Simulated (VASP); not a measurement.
# AgI in VASP: one cell, several levels of theory

AgI, database structure, under +5.6 % equal strain in all directions is computed at one geometry. Runs: PBE, r2SCAN. The results are then set beside those of the unnamed code for the same cell.

Program: VASP 6.6.1. PAW datasets, plane waves. The values are computed, spin-unpolarised, and not measurements.

### 1 The cell

The cell comes from an earlier relaxation with r2SCAN in another program.

The symmetry is Fm-3m (No. 225, cubic); conventional cell a = 6.469 Å, 33.84 Å³ an atom. Ag has 6 I at 3.23 Å; I has 6 Ag at 3.23 Å.

As a file:

Space group Fm-3m (No. 225). a = 6.469 Å, b = 6.469 Å, c = 6.469 Å, α = 90.00°, β = 90.00°, γ = 90.00°
```tsv
atom	site	symmetry	x	y	z
Ag	4a	m-3m	0.0000	0.0000	0.0000
I	4b	m-3m	0.5000	0.0000	0.0000
```

### 2 PBE at this geometry

Input file INCAR:

```
ENCUT = 520.000000
SIGMA = 0.020000
EDIFF = 1.00e-07
GGA = PE
PREC = Accurate
IBRION = -1
ISIF = 2
ISMEAR = -1
NBANDS = 16
NELM = 120
NSW = 0
LASPH = .TRUE.
LCHARG = .TRUE.
LELF = .TRUE.
LWAVE = .FALSE.
LREAL = .FALSE.
```

Input file KPOINTS:

```
KPOINTS created by Atomic Simulation Environment
0
Gamma
8 8 8
0 0 0
```

Input file KPOINTS_OPT:

```
special points
7
Reciprocal
0.0000000000 0.0000000000 0.0000000000 1
0.5000000000 0.0000000000 0.5000000000 1
0.6250000000 0.2500000000 0.6250000000 1
0.3750000000 0.3750000000 0.7500000000 1
0.5000000000 0.5000000000 0.5000000000 1
0.5000000000 0.2500000000 0.7500000000 1
0.0000000000 0.0000000000 0.5000000000 1
```

Input file POSCAR:

```
Ag I
 1.0000000000000000
     0.0000000000000000    3.2346722512000001    3.2346722512000001
     3.2346722512000001    0.0000000000000000    3.2346722512000001
     3.2346722512000001    3.2346722512000001    0.0000000000000000
 Ag  I
   1   1
Cartesian
  0.0000000000000000  0.0000000000000000  0.0000000000000000
  3.2346722511999997  3.2346722511999997  3.2346722511999997
```

The run uses the recommended PBE PAW datasets (18 valence electrons a neutral cell).

Started as:

```console
> mpirun -np 1 vasp_std
```

Printed to the terminal (iteration lines stand in OSZICAR):

```text
POSCAR found type information on POSCAR AgI
 POSCAR found :  2 types and       2 ions
 LDA part: xc-table for (Slater+PW92), standard interpolation
 POSCAR, INCAR and KPOINTS ok, starting setup
 FFT: planning ... GRIDC
 FFT: planning ... GRID_SOFT
 FFT: planning ... GRID
 WAVECAR not read
 entering main loop
 Start KPOINTS_OPT (optional k-point list driver)
k-point batch [1-7\7]
```

OSZICAR:

```text
N       E                     dE             d eps       ncg     rms          rms(c)
DAV:   1     0.851595229409E+02    0.85160E+02   -0.77028E+03   952   0.947E+02
DAV:   2    -0.156628594052E+01   -0.86726E+02   -0.80229E+02  1136   0.189E+02
DAV:   3    -0.454215113720E+01   -0.29759E+01   -0.29699E+01  1136   0.361E+01
DAV:   4    -0.458253531835E+01   -0.40384E-01   -0.40383E-01  1416   0.398E+00
DAV:   5    -0.458271196678E+01   -0.17665E-03   -0.17665E-03  1168   0.219E-01    0.328E+00
DAV:   6    -0.448688487169E+01    0.95827E-01   -0.18352E-01  1080   0.615E+00    0.259E+00
DAV:   7    -0.448338090049E+01    0.35040E-02   -0.44800E-02  1032   0.136E+00    0.114E+00
DAV:   8    -0.448346608613E+01   -0.85186E-04   -0.42730E-03  1168   0.582E-01    0.267E-01
DAV:   9    -0.448355694435E+01   -0.90858E-04   -0.60264E-04  1112   0.287E-01    0.607E-02
DAV:  10    -0.448355396733E+01    0.29770E-05   -0.52094E-05  1152   0.917E-02    0.259E-02
DAV:  11    -0.448356559081E+01   -0.11623E-04   -0.27962E-05  1128   0.447E-02    0.146E-02
DAV:  12    -0.448356423903E+01    0.13518E-05   -0.34190E-06   984   0.180E-02    0.841E-03
DAV:  13    -0.448356418866E+01    0.50363E-07   -0.32418E-07  1216   0.401E-03
   1 F= -.44835642E+01 E0= -.44835642E+01  d E =-.649749E-11
       N       E                     dE             ncg
DAV:   1     0.128648914506E+04   -0.29902E+04      224
DAV:   2     0.656261366175E+03   -0.63023E+03      288
DAV:   3     0.634870647004E+03   -0.21391E+02      288
DAV:   4     0.634594298439E+03   -0.27635E+00      336
DAV:   5     0.634591335651E+03   -0.29628E-02      312
DAV:   6     0.634591236452E+03   -0.99199E-04      328
DAV:   7     0.634591232814E+03   -0.36377E-05      288
DAV:   8     0.634591232666E+03   -0.14831E-06      264
DAV:   9     0.634591232660E+03   -0.60792E-08      256
```

The lines after F= are the extra pass for the points of KPOINTS_OPT, at fixed density; their E is not a total energy.

OUTCAR, selected sections:

```text
k-points           NKPTS =     29   k-points in BZ     NKDIM =     29   number of bands    NBANDS=     16

   NELECT =      18.0000    total number of electrons

   dimension x,y,z NGX =    36 NGY =   36 NGZ =   36
   dimension x,y,z NGXF=    72 NGYF=   72 NGZF=   72

  energy-cutoff  :      520.00
  volume of cell :       67.69
      direct lattice vectors                 reciprocal lattice vectors
     0.000000000  3.234672251  3.234672251    -0.154575166  0.154575166  0.154575166
     3.234672251  0.000000000  3.234672251     0.154575166 -0.154575166  0.154575166
     3.234672251  3.234672251  0.000000000     0.154575166  0.154575166 -0.154575166

 k-points in reciprocal lattice and weights: KPOINTS created by Atomic Simulation Env
   0.00000000  0.00000000  0.00000000       0.002
   0.12500000  0.00000000  0.00000000       0.016
   0.25000000  0.00000000  0.00000000       0.016
   0.37500000  0.00000000  0.00000000       0.016
   0.50000000  0.00000000  0.00000000       0.008
   0.12500000  0.12500000  0.00000000       0.012
   0.25000000  0.12500000  0.00000000       0.047
   0.37500000  0.12500000  0.00000000       0.047
[... 21 more k-points ...]

 E-fermi :   3.2836

 k-point     1 :       0.0000    0.0000    0.0000
  band No.  band energies     occupation
      1      -9.1513      2.00000
      2       0.2367      2.00000
      3       0.2367      2.00000
      4       0.2726      2.00000
      5       0.2726      2.00000
      6       0.2726      2.00000
      7       1.9262      2.00000
      8       1.9262      2.00000
      9       1.9262      2.00000
     10       3.7631      0.00000
     11      11.0922      0.00000
     12      11.0922      0.00000
     13      11.0922      0.00000
     14      11.9745      0.00000
     15      11.9745      0.00000
     16      11.9745      0.00000

 k-point     2 :       0.1250    0.0000    0.0000
  band No.  band energies     occupation
      1      -9.1036      2.00000
      2       0.1140      2.00000
      3       0.1140      2.00000
      4       0.2086      2.00000
      5       0.2891      2.00000
      6       0.2891      2.00000
      7       1.3273      2.00000
      8       2.0873      2.00000
      9       2.0873      2.00000
     10       4.5156      0.00000
     11      10.0753      0.00000
     12      10.6722      0.00000
     13      10.6722      0.00000
     14      11.6615      0.00000
     15      11.6615      0.00000
     16      11.8838      0.00000

 k-point     3 :       0.2500    0.0000    0.0000
  band No.  band energies     occupation
      1      -8.9831      2.00000
      2      -0.1857      2.00000
      3      -0.1279      2.00000
      4      -0.1279      2.00000
      5       0.3361      2.00000
      6       0.3361      2.00000
      7       0.7826      2.00000
      8       2.4229      2.00000
      9       2.4229      2.00000
     10       5.6520      0.00000
     11       8.9104      0.00000
     12       9.6024      0.00000
     13       9.6024      0.00000
     14      11.8101      0.00000
     15      12.2292      0.00000
     16      12.2292      0.00000

 k-point     4 :       0.3750    0.0000    0.0000
  band No.  band energies     occupation
      1      -8.8544      2.00000
      2      -0.7575      2.00000
      3      -0.3214      2.00000
      4      -0.3214      2.00000
      5       0.3844      2.00000
      6       0.3844      2.00000
      7       0.6952      2.00000
      8       2.7235      2.00000
      9       2.7235      2.00000
     10       6.4143      0.00000
     11       8.1902      0.00000
     12       8.8190      0.00000
     13       8.8190      0.00000
     14      12.3779      0.00000
     15      13.2309      0.00000
     16      13.2309      0.00000

 k-point     5 :       0.5000    0.0000    0.0000
  band No.  band energies     occupation
      1      -8.7984      2.00000
      2      -0.9909      2.00000
      3      -0.3925      2.00000
      4      -0.3925      2.00000
      5       0.4046      2.00000
      6       0.4046      2.00000
      7       0.6944      2.00000
      8       2.8441      2.00000
      9       2.8441      2.00000
     10       6.6178      0.00000
     11       7.9922      0.00000
     12       8.5347      0.00000
     13       8.5347      0.00000
     14      13.1581      0.00000
     15      14.0335      0.00000
     16      14.0335      0.00000

 k-point     6 :       0.1250    0.1250    0.0000
  band No.  band energies     occupation
      1      -9.0889      2.00000
      2      -0.0653      2.00000
      3       0.2475      2.00000
      4       0.2561      2.00000
      5       0.2607      2.00000
      6       0.2607      2.00000
      7       1.6109      2.00000
      8       1.8596      2.00000
      9       1.8596      2.00000
     10       4.7741      0.00000
     11       9.8069      0.00000
     12      10.3264      0.00000
     13      10.7693      0.00000
     14      10.7693      0.00000
     15      12.9319      0.00000
     16      12.9319      0.00000

 k-point     7 :       0.2500    0.1250    0.0000
  band No.  band energies     occupation
      1      -8.9957      2.00000
      2      -0.3323      2.00000
      3       0.0767      2.00000
      4       0.1215      2.00000
      5       0.2943      2.00000
      6       0.3348      2.00000
      7       1.0143      2.00000
      8       1.9546      2.00000
      9       2.2157      2.00000
     10       5.6305      0.00000
     11       8.6778      0.00000
     12       9.6704      0.00000
     13      10.3456      0.00000
     14      11.1100      0.00000
     15      12.9640      0.00000
     16      13.0227      0.00000

 k-point     8 :       0.3750    0.1250    0.0000
  band No.  band energies     occupation
      1      -8.8724      2.00000
      2      -0.6100      2.00000
      3      -0.2110      2.00000
      4      -0.1643      2.00000
      5       0.3432      2.00000
      6       0.3909      2.00000
      7       0.7296      2.00000
      8       2.2596      2.00000
      9       2.4822      2.00000
     10       6.2861      0.00000
     11       7.8718      0.00000
     12       9.4368      0.00000
     13       9.5725      0.00000
     14      11.6256      0.00000
     15      13.3633      0.00000
     16      13.7461      0.00000

[... the tables of k-points 9 to 29 left out ...]

  Total       -1.4558439     -1.4558439     -1.4558439      0.0000000     -0.0000000      0.0000000
  in kB      -34.4591495    -34.4591495    -34.4591495      0.0000000     -0.0000000      0.0000000
  external PRESSURE =     -34.4591495 kB  Pullay stress =       0.0000000 kB

 POSITION                                       TOTAL-FORCE (eV/Angst)
 -----------------------------------------------------------------------------------
      0.00000      0.00000      0.00000         0.000000      0.000000      0.000000
      3.23467      3.23467      3.23467        -0.000000     -0.000000     -0.000000
 -----------------------------------------------------------------------------------
    total drift:                                0.000000      0.000000      0.000000

  FREE ENERGIE OF THE ION-ELECTRON SYSTEM (eV)
  ---------------------------------------------------
  free  energy   TOTEN  =        -4.4835641887 eV

  energy  without entropy=       -4.4835641887  energy(sigma->0) =       -4.48356419
```

Hardware: 1 MPI rank of Intel Xeon Platinum 8488C, shared host.

The levels at the points of KPOINTS_OPT are read from vasprun.xml.

Levels at the named points, in eV from the top of band v (v: the last filled band by count, c: the next):

```tsv
point	v−1	v	c	c+1
Γ	-0.92	-0.92	0.92	8.25
X	-1.72	-1.72	1.06	5.97
U	-1.90	-0.92	2.25	6.11
K	-1.90	-0.92	2.25	6.11
L	0.00	0.00	3.77	5.15
W	-1.99	-1.44	2.90	6.03
```

Gap with PBE: 0.92 eV, valence top at L, conduction bottom at Γ. Least direct gap: 1.84 eV. The pressure is -3.45 GPa; the forces vanish within 0.01 eV/Å.

Axes a, b and c in the maps are those of this run's conventional cell (a, b, c = 6.469, 6.469, 6.469 Å).

Density in a lattice plane of the grid's cell (edges 6.47 and 6.47 Å, at 0.000 of the third edge), which holds Ag and I.

Ten even steps from '0' (-0.67 e/Å³) to '9' (7.98 e/Å³):
```
763110011111011111001136
332100001111111110000123
111000000111111100000011
000000000011111000000000
000000000000000000000000
111000000000000000000011
111100000011111000000111
111110000123332100001111
011111001136763110011111
001111001248984210011110
011111001136763110011111
111110000123332100001111
111100000011111000000111
111000000000000000000011
000000000000000000000000
000000000011111000000000
111000000111111100000011
332100001111111110000123
763110011111011111001136
984210011110001111001248
```
Columns run along the first of these edges and rows up along the second, over one cell in 24 and 20 even steps from the bottom left corner. Atoms in the plane (fractional): Ag at (0.00, 0.00), Ag at (0.50, 0.50), I at (0.00, 0.50), I at (0.50, 0.00).

ELF in the same plane.

Values, 12 rows by 12 columns:
```
0.06 0.20 0.16 0.25 0.83 0.86 0.79 0.86 0.83 0.25 0.16 0.20
0.20 0.16 0.09 0.13 0.62 0.83 0.86 0.83 0.62 0.13 0.09 0.16
0.29 0.25 0.13 0.04 0.13 0.25 0.29 0.25 0.13 0.04 0.13 0.25
0.86 0.83 0.62 0.13 0.09 0.16 0.20 0.16 0.09 0.13 0.62 0.83
0.79 0.86 0.83 0.25 0.16 0.20 0.06 0.20 0.16 0.25 0.83 0.86
0.46 0.79 0.86 0.29 0.20 0.06 0.01 0.06 0.20 0.29 0.86 0.79
0.79 0.86 0.83 0.25 0.16 0.20 0.06 0.20 0.16 0.25 0.83 0.86
0.86 0.83 0.62 0.13 0.09 0.16 0.20 0.16 0.09 0.13 0.62 0.83
0.29 0.25 0.13 0.04 0.13 0.25 0.29 0.25 0.13 0.04 0.13 0.25
0.20 0.16 0.09 0.13 0.62 0.83 0.86 0.83 0.62 0.13 0.09 0.16
0.06 0.20 0.16 0.25 0.83 0.86 0.79 0.86 0.83 0.25 0.16 0.20
0.01 0.06 0.20 0.29 0.86 0.79 0.46 0.79 0.86 0.29 0.20 0.06
```
Columns run along the first of these edges and rows up along the second, over one cell in 12 and 12 even steps from the bottom left corner. Atoms in the plane (fractional): Ag at (0.00, 0.00), Ag at (0.50, 0.50), I at (0.00, 0.50), I at (0.50, 0.00).

Both are smooth fields of the valence electrons: close to the nuclei they are not physical.

The highest ELF values outside the cores: 0.88 in the shell around I, 1.0 Å from I.

(Continued in part 2 of 2.)

Wall times with 2 atoms in the input: PBE single point, 35 s; r2SCAN single point, 2.1 min. They ran on one MPI rank of Intel Xeon Platinum 8488C. Each time covers all that its run computed. The machines were shared, so the times are rough.
